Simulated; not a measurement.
# Ba: all-electron results

```yaml
crystal:
  lattice:
    - [2.31308, -4.01116, 0.00000]
    - [2.31308, 4.01116, 0.00000]
    - [0.00000, 0.00000, 7.29468]
  atoms:
    - { symbol: Ba, position: [0.66709, 0.33291, 0.25000] }
    - { symbol: Ba, position: [0.33291, 0.66709, 0.75000] }
```

Atom numbers follow the list: Ba1, Ba2.

Structure from Materials Project entry mp-56 (possibly hypothetical), not relaxed further.

No spin–orbit coupling, which matters for the heavy atoms here.

Theory: DFT, r2SCAN, all-electron LAPW, scalar-relativistic.

Settings: a Γ-centred 9×9×5 k mesh, Fermi–Dirac smearing of 0.05 eV, basis error target 0.5 meV/atom, no spin polarisation.

| Property | Result |
| --- | --- |
| Pressure at this cell | -0.16 GPa |
| Band gap | none at this level of theory (metallic, semimetallic, or a small gap that the functional closes) |
| Stress xx, yy, zz (compression positive) | -0.43, -0.46, 0.40 GPa |
| Density of states at the Fermi level (0.2 eV bin) | 2.84 states/eV per cell |
| Volume per atom | 67.68 Å³ |

Run time: the run behind this (2 atoms in its input) took 22 s on one thread (processor not recorded). Launch command: `dft run input.yaml --threads 1 --pin off --max-ram 2048MiB --backend cpu --events-out ev --progress --plain --runs-dir out`. The program was a development build.
